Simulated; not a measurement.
# LuAs: equation of state, part 2 of 2

How stiff is LuAs, and at what volume does the pressure vanish? The cell is scaled evenly, atoms carried along, and solved with LAPW, PAW and all-electron datasets made for the crystal.

DFT r²SCAN; a Materials Project cell. «Crystal datasets» are all-electron PAW datasets made for this crystal. Earlier steps stand in the parts before.

## (7) Volume × 1.02, LAPW

The input, input.yaml:

```yaml
crystal:
  lattice:
    - [0.0, 2.85698726, 2.85698726]
    - [2.85698726, 0.0, 2.85698726]
    - [2.85698726, 2.85698726, 0.0]
  atoms:
    - { symbol: Lu, position: [0.5, 0.5, 0.5] }
    - { symbol: As, position: [0.0, 0.0, 0.0] }
kpoints:
  mp_grid: { grid: [10, 10, 10] }
scf:
  occupations: { method: fermi_dirac, width: 0.08 }
hamiltonian:
  xc: r2scan
  pseudopotentials: { kind: all_electron, lapw: { basis_error: 0.0005 } }
output:
  forces: true
  stress: true
  eigenvalues: true
```

Command:

```
$ dft run input.yaml --threads 1 --pin off --max-ram 2048MiB --backend cpu --events-out ev --progress --plain --runs-dir out
```

Standard output, cut to the lines that bear on the results:

```text
LAPW: plane waves up to 8.263 Å⁻¹, error target 5.0e-4 eV per atom; small_component_spin mean_spin; As in spheres of 1.347 Å, 23 of its electrons in bands, Dirac shells []; Lu in spheres of 1.510 Å, 41 of its electrons in bands, Dirac shells []
[...]
Pseudopotentials: kind: all_electron
Pseudopotential: Lu, LAPW, valence charge 41, Koelling and Harmon's equation, gaussian nucleus
Pseudopotential: As, LAPW, valence charge 23, Koelling and Harmon's equation, gaussian nucleus
Functional definition: r2SCAN
[...]
Crystal: 2 atoms, lattice volume = 46.640 Å³
Basis set: ecut = 260.1221378930645 eV, 459 PW (Γ), exchange–correlation at level 3
Bands: 39, of which v1, the nominal top of the filled ones, is band 32 counted from 1 (31 counted from 0)
Symmetry: 48 space group operations
Space group: Fm-3m (ITA 225), of the structure as read, at distance tolerance 3.6e-5 Å
k-points: 47 of 1000
[...]
the basis was enlarged: its passes take 4.6 MiB over the memory plan, 1 of 1 planned eigensolver slots
[...]
SCF iter  11: F=-457823.380684 eV  HF=-457823.380684 eV  |F-HF|=1.42e-8  |Δ(HF+E_count)|=   2.77e-7  Δρ=3.94e-6  dr2=4.84e-9  dr2_τ=1.94e-8  ethr=6.50e-10  ⟨swp⟩=3.0  Hψ=5602  notcnv=0
[...]
SCF converged after 11 iterations
Free energy (F): -457823.380684 eV
[...]
E sigma→0 (E₀):  -457823.379057 eV
Entropy (-TS):   -0.003254 eV (-1.627 meV/atom)
Fermi energy:    14.249845 eV
[...]
--- Forces (eV/Å), atoms counted from 1 ---
  atom   1  Lu    -0.00000000     0.00000000    -0.00000000
  atom   2  As     0.00000000     0.00000000    -0.00000000
[...]
--- Stress (GPa, compression-positive) ---
       -1.661557       0.000000       0.000000
        0.000000      -1.661557      -0.000000
        0.000000      -0.000000      -1.661557
  P = ⅓ Tr σ = -1.6616 GPa (-16.616 kbar)
--- Band table (eV; the first three rows and the last of 47) ---
[...]
```

Run time: 25 s. Hardware: 1 thread of Arm Neoverse V2, shared host; peak memory 0.5 GiB.

This run gives: pressure -1.66 GPa; no gap.

## (8) Volume × 1.02, PAW

input.yaml, as its differences from that of step 7:

```diff
@@ -14,3 +14,3 @@
   xc: r2scan
-  pseudopotentials: { kind: all_electron, lapw: { basis_error: 0.0005 } }
+  pseudopotentials: { kind: paw }
 output:
@@ -19 +19,6 @@
   eigenvalues: true
+  efg: { contact_densities: true }
+  write_density: true
+  write_potential: true
+  elf: true
+  volumetric_format: npy
```

Command:

```
$ dft run input.yaml --threads 1 --pin off --max-ram 2048MiB --backend cpu --events-out ev --progress --plain --runs-dir out
```

Standard output, cut to the lines that bear on the results:

```text
Lu: output.efg is read without spin–orbit coupling, which moves field gradients at and beside such atoms by some per cent and up to a factor of two; PAW files take it under magnetization.noncollinear and magnetization.spin_orbit
[...]
Pseudopotentials: kind: paw
Pseudopotential: Lu, paw, valence charge 25, recommended cutoff 500 eV (meta_gga)
Pseudopotential: As, paw, valence charge 15, recommended cutoff 500 eV (meta_gga)
Functional definition: r2SCAN
[...]
Crystal: 2 atoms, lattice volume = 46.640 Å³
Basis set: ecut = 500 eV, 1243 PW (Γ), exchange–correlation on 120×120×120 points (64 copies of the dense FFT grid, shifted against one another)
Bands: 24, of which v1, the nominal top of the filled ones, is band 20 counted from 1 (19 counted from 0)
Symmetry: 48 space group operations
Space group: Fm-3m (ITA 225), of the structure as read, at distance tolerance 3.6e-5 Å
[...]
Free energy (F): -19611.683984 eV
[...]
E sigma→0 (E₀):  -19611.682356 eV
Entropy (-TS):   -0.003257 eV (-1.628 meV/atom)
Fermi energy:    13.166325 eV
[...]
--- Forces (eV/Å), atoms counted from 1 ---
  atom   1  Lu     0.00000000     0.00000000     0.00000000
  atom   2  As    -0.00000000     0.00000000     0.00000000
[...]
--- Stress (GPa, compression-positive) ---
       -1.638720      -0.000000       0.000000
        0.000000      -1.638720       0.000000
       -0.000000       0.000000      -1.638720
  P = ⅓ Tr σ = -1.6387 GPa (-16.387 kbar)
--- PAW observables at the nuclei: V_zz in 10²¹ V/m², potentials from the cell's mean, atoms counted from 1 ---
  atom   1  Lu V_zz =    +0.000000   η = 0.0000   by run symmetry: forbidden
            electrostatic potential = -13869.387621 V   contact ρ = 6961529.726618 e/Å³
  atom   2  As V_zz =    -0.000000   η = 0.0000   by run symmetry: forbidden
            electrostatic potential = -4520.776251 V   contact ρ = 235281.980456 e/Å³
--- Band table (eV; the first three rows and the last of 47) ---
[... band rows left out ...]
[...]
```

Run time: 13 s. Hardware: 1 thread of Arm Neoverse V2, shared host; peak memory 0.52 GiB.

In short: pressure -1.64 GPa; no gap.

## (9) Volume × 1.04, LAPW

The input, input.yaml:

```yaml
crystal:
  lattice:
    - [0.0, 2.8755396452, 2.8755396452]
    - [2.8755396452, 0.0, 2.8755396452]
    - [2.8755396452, 2.8755396452, 0.0]
  atoms:
    - { symbol: Lu, position: [0.5, 0.5, 0.5] }
    - { symbol: As, position: [0.0, 0.0, 0.0] }
kpoints:
  mp_grid: { grid: [10, 10, 10] }
scf:
  occupations: { method: fermi_dirac, width: 0.08 }
hamiltonian:
  xc: r2scan
  pseudopotentials: { kind: all_electron, lapw: { basis_error: 0.0005 } }
output:
  forces: true
  stress: true
  eigenvalues: true
```

Command:

```
$ dft run input.yaml --threads 1 --pin off --max-ram 2048MiB --backend cpu --events-out ev --progress --plain --runs-dir out
```

Standard output, cut to the lines that bear on the results:

```text
LAPW: plane waves up to 8.193 Å⁻¹, error target 5.0e-4 eV per atom; small_component_spin mean_spin; As in spheres of 1.356 Å, 23 of its electrons in bands, Dirac shells []; Lu in spheres of 1.520 Å, 41 of its electrons in bands, Dirac shells []
[...]
Pseudopotentials: kind: all_electron
Pseudopotential: Lu, LAPW, valence charge 41, Koelling and Harmon's equation, gaussian nucleus
Pseudopotential: As, LAPW, valence charge 23, Koelling and Harmon's equation, gaussian nucleus
Functional definition: r2SCAN
[...]
Crystal: 2 atoms, lattice volume = 47.554 Å³
Basis set: ecut = 255.74494801417336 eV, 459 PW (Γ), exchange–correlation at level 3
Bands: 39, of which v1, the nominal top of the filled ones, is band 32 counted from 1 (31 counted from 0)
Symmetry: 48 space group operations
Space group: Fm-3m (ITA 225), of the structure as read, at distance tolerance 3.6e-5 Å
k-points: 47 of 1000
[...]
the basis was enlarged: its passes take 4.7 MiB over the memory plan, 1 of 1 planned eigensolver slots
[...]
SCF iter  11: F=-457823.366889 eV  HF=-457823.366889 eV  |F-HF|=1.40e-8  |Δ(HF+E_count)|=   2.87e-7  Δρ=3.91e-6  dr2=4.93e-9  dr2_τ=1.88e-8  ethr=6.97e-10  ⟨swp⟩=3.0  Hψ=5609  notcnv=0
[...]
SCF converged after 11 iterations
Free energy (F): -457823.366889 eV
[...]
E sigma→0 (E₀):  -457823.365330 eV
Entropy (-TS):   -0.003120 eV (-1.560 meV/atom)
Fermi energy:    13.928984 eV
[...]
--- Forces (eV/Å), atoms counted from 1 ---
  atom   1  Lu    -0.00000000     0.00000000    -0.00000000
  atom   2  As    -0.00000000     0.00000000     0.00000000
[...]
--- Stress (GPa, compression-positive) ---
       -3.145421      -0.000000      -0.000000
       -0.000000      -3.145421       0.000000
       -0.000000       0.000000      -3.145421
  P = ⅓ Tr σ = -3.1454 GPa (-31.454 kbar)
--- Band table (eV; the first three rows and the last of 47) ---
[...]
```

Wall time 24 s (1 thread of Arm Neoverse V2, shared host); peak memory 0.51 GiB.

Read from it: pressure -3.15 GPa; no gap.

## (10) Volume × 1.04, PAW

input.yaml, as its differences from that of step 9:

```diff
@@ -14,3 +14,3 @@
   xc: r2scan
-  pseudopotentials: { kind: all_electron, lapw: { basis_error: 0.0005 } }
+  pseudopotentials: { kind: paw }
 output:
@@ -19 +19,2 @@
   eigenvalues: true
+  efg: { contact_densities: true }
```

Command:

```
$ dft run input.yaml --threads 1 --pin off --max-ram 2048MiB --backend cpu --events-out ev --progress --plain --runs-dir out
```

Standard output, cut to the lines that bear on the results:

```text
Lu: output.efg is read without spin–orbit coupling, which moves field gradients at and beside such atoms by some per cent and up to a factor of two; PAW files take it under magnetization.noncollinear and magnetization.spin_orbit
[...]
Pseudopotentials: kind: paw
Pseudopotential: Lu, paw, valence charge 25, recommended cutoff 500 eV (meta_gga)
Pseudopotential: As, paw, valence charge 15, recommended cutoff 500 eV (meta_gga)
Functional definition: r2SCAN
[...]
Crystal: 2 atoms, lattice volume = 47.554 Å³
Basis set: ecut = 500 eV, 1243 PW (Γ), exchange–correlation on 120×120×120 points (64 copies of the dense FFT grid, shifted against one another)
Bands: 24, of which v1, the nominal top of the filled ones, is band 20 counted from 1 (19 counted from 0)
Symmetry: 48 space group operations
Space group: Fm-3m (ITA 225), of the structure as read, at distance tolerance 3.6e-5 Å
[...]
Free energy (F): -19611.670315 eV
[...]
E sigma→0 (E₀):  -19611.668755 eV
Entropy (-TS):   -0.003122 eV (-1.561 meV/atom)
Fermi energy:    12.866267 eV
[...]
--- Forces (eV/Å), atoms counted from 1 ---
  atom   1  Lu     0.00000000    -0.00000000    -0.00000000
  atom   2  As    -0.00000000    -0.00000000    -0.00000000
[...]
--- Stress (GPa, compression-positive) ---
       -3.124563      -0.000000      -0.000000
        0.000000      -3.124563      -0.000000
        0.000000      -0.000000      -3.124563
  P = ⅓ Tr σ = -3.1246 GPa (-31.246 kbar)
--- PAW observables at the nuclei: V_zz in 10²¹ V/m², potentials from the cell's mean, atoms counted from 1 ---
  atom   1  Lu V_zz =    -0.000000   η = 0.0000   by run symmetry: forbidden
            electrostatic potential = -13868.996451 V   contact ρ = 6961528.075329 e/Å³
  atom   2  As V_zz =    +0.000000   η = 0.0000   by run symmetry: forbidden
            electrostatic potential = -4520.447547 V   contact ρ = 235282.073791 e/Å³
--- Band table (eV; the first three rows and the last of 47) ---
[... band rows left out ...]
[...]
```

Wall time 10 s (1 thread of Arm Neoverse V2, shared host); peak memory 0.52 GiB.

This run gives: pressure -3.12 GPa; no gap.

## (11) Volume × 1.04, crystal datasets

input.yaml, as its differences from that of step 10:

```diff
@@ -14,3 +14,3 @@
   xc: r2scan
-  pseudopotentials: { kind: paw }
+  pseudopotentials: { kind: all_electron, datasets: crystal }
 output:
```

Command:

```
$ dft run input.yaml --threads 1 --pin off --max-ram 2048MiB --backend cpu --events-out ev --progress --plain --runs-dir out
```

Standard output, cut to the lines that bear on the results:

```text
[...]
Lu: output.efg is read without spin–orbit coupling, which moves field gradients at and beside such atoms by some per cent and up to a factor of two; PAW files take it under magnetization.noncollinear and magnetization.spin_orbit
[...]
Pseudopotentials: kind: all_electron
Pseudopotential: Lu, paw, valence charge 25, recommended cutoff 340 eV (normal), Koelling and Harmon's equation, gaussian nucleus
Pseudopotential: As, paw, valence charge 15, recommended cutoff 340 eV (normal), Koelling and Harmon's equation, gaussian nucleus
Functional definition: r2SCAN
[...]
Crystal: 2 atoms, lattice volume = 47.554 Å³
Basis set: ecut = 340 eV, 645 PW (Γ), exchange–correlation on 108×108×108 points (27 copies of the dense FFT grid, shifted against one another)
Bands: 24, of which v1, the nominal top of the filled ones, is band 20 counted from 1 (19 counted from 0)
[...]
Fermi energy:    13.928979 eV
[...]
  The terms above E_closure are by the made datasets' own strengths, without shells solved beside the bands.
--- Forces (eV/Å), atoms counted from 1 ---
  atom   1  Lu     0.00000000    -0.00000000     0.00000000
  atom   2  As    -0.00000000    -0.00000000     0.00000000
[...]
--- Stress (GPa, compression-positive) ---
       -3.144164      -0.000000       0.000000
       -0.000000      -3.144164       0.000000
        0.000000      -0.000000      -3.144164
  P = ⅓ Tr σ = -3.1442 GPa (-31.442 kbar)
--- PAW observables at the nuclei: V_zz in 10²¹ V/m², potentials from the cell's mean, atoms counted from 1 ---
  atom   1  Lu V_zz =    -0.000000   η = 0.0000   by run symmetry: forbidden
            electrostatic potential = -13868.231878 V   contact ρ = 6948108.517566 e/Å³
  atom   2  As V_zz =    +0.000000   η = 0.0000   by run symmetry: forbidden
            electrostatic potential = -4520.424510 V   contact ρ = 235195.801942 e/Å³
--- Band table (eV; the first three rows and the last of 47) ---
[... band rows left out ...]
[...]
```

It took 19 s on 1 thread of Arm Neoverse V2, shared host; peak memory 0.73 GiB.

Read from it: pressure -3.14 GPa; no gap.

## (12) All volumes together

The rows at scale 1 come from earlier runs of the unscaled cell with the same settings.

| method | volume (Å³/atom) | F above the lowest (meV/atom) | pressure (GPa) |
| --- | --- | --- | --- |
| LAPW | 21.948 | 10.3 | 3.76 |
| LAPW | 22.405 | 2.4 | 1.77 |
| LAPW | 22.863 | 0.0 | -0.03 |
| LAPW | 23.320 | 2.5 | -1.66 |
| LAPW | 23.777 | 9.4 | -3.15 |
| PAW | 21.948 | 10.5 | 3.79 |
| PAW | 22.405 | 2.5 | 1.80 |
| PAW | 22.863 | 0.0 | 0.00 |
| PAW | 23.320 | 2.4 | -1.64 |
| PAW | 23.777 | 9.2 | -3.12 |
| crystal datasets | 21.948 | – | 3.76 |
| crystal datasets | 22.863 | – | -0.02 |
| crystal datasets | 23.777 | – | -3.14 |

## (13) What came out

What follows sums up all 2 parts.

| quantity | value |
| --- | --- |
| equilibrium volume (LAPW) | 22.856 Å³/atom |
| bulk modulus (LAPW) | 86 GPa |
| its pressure derivative (LAPW) | 3.8 |
| equilibrium volume (PAW) | 22.862 Å³/atom |
| bulk modulus (PAW) | 86 GPa |
| its pressure derivative (PAW) | 3.8 |

A third-order Birch-Murnaghan fit to the LAPW pressures puts zero pressure at 22.86 Å³/atom, less than 0.1 % from the given cell, with a bulk modulus of 86 GPa. PAW's volume lies +0.03 % and its modulus less than 0.1 % from LAPW's. No thermal or zero-point expansion is included. Spin-orbit coupling is left out, though the cell holds Lu; in elements this heavy it can shift bands and gaps by tenths of an eV.
